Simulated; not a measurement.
CdPS3 (C2/m): the band gap by level of theory

All numbers come from an electronic-structure code. The values are computed, non-magnetic, and not measurements.

The cell is CdPS3 (C2/m) from a database of computed structures; cell and atoms were relaxed with r2SCAN+rVV10. Cd has 6 S at 2.72–2.73 Å; P has 3 S at 2.03 Å and 1 P at 2.24 Å; S has 1 P at 2.03 Å and 2 Cd at 2.72–2.73 Å; S has 1 P at 2.03 Å and 2 Cd at 2.72 Å.

Space group C2/m (No. 12). a = 6.213 Å, b = 10.762 Å, c = 6.892 Å, α = 90.00°, β = 107.18°, γ = 90.00°

| atom | site | symmetry | x | y | z |
| --- | --- | --- | --- | --- | --- |
| Cd | 4g | 2 | 0.5000 | 0.1677 | 0.0000 |
| P | 4i | m | 0.0553 | 0.0000 | 0.1701 |
| S | 8j | 1 | 0.7401 | 0.3432 | 0.2579 |
| S | 4i | m | 0.2319 | 0.0000 | 0.7460 |

Band edges at fixed r2SCAN+rVV10 geometry:
```csv
level,k mesh,gap (eV),kind,edges,least direct gap (eV),rough cost
LDA,6×6×4,1.54,indirect,"(1/3, 1/3, 0.401) → Γ",2.08,50 core-seconds
PBE+SOC,6×6×4,1.79,indirect,"(1/3, 1/3, 0.401) → Γ",2.31,6 core-minutes
r2SCAN,6×6×4,2.30,indirect,"(1/3, 1/3, 0.401) → Γ",2.84,2.1 core-minutes
HSE06,4×4×2,2.88,indirect,"(1/3, 1/3, 0.401) → Γ",3.42,11 core-minutes
DDH-PBE0,4×4×2,2.95,indirect,"(1/3, 1/3, 0.401) → Γ",3.49,18 core-minutes
PBE0,4×4×2,3.57,indirect,"(1/3, 1/3, 0.401) → Γ",4.11,11 core-minutes
r2SCAN0,4×4×2,3.89,indirect,"(1/3, 1/3, 0.401) → Γ",4.44,17 core-minutes
```
Wave cutoffs: 420 eV, 500 eV (r2SCAN, r2SCAN0).
Points off the special ones are mesh points or PBE's searched band edges, reused at the other levels. PBE's own run along the path (1.80 eV) came before the search for the edges and missed one, so it isn't listed.
Costs come from shared machines and give only the order. The runs had 4 threads of Intel(R) Xeon(R) Platinum 8259CL CPU @ 2.50GHz (Skylake/Cascade Lake), on a shared host.

HSE06 gives an indirect gap of 2.88 eV, from k = (1/3, 1/3, 0.401) to Γ; the least direct gap is 3.42 eV at Γ.

All these functionals give a gap of the same kind, indirect.

Only the levels marked +SOC include spin-orbit coupling.

Coordinates of k points refer to the reciprocal vectors of the primitive cell of the runs.

The meshes of the hybrids are coarse, so their gaps aren't converged to the digits shown.
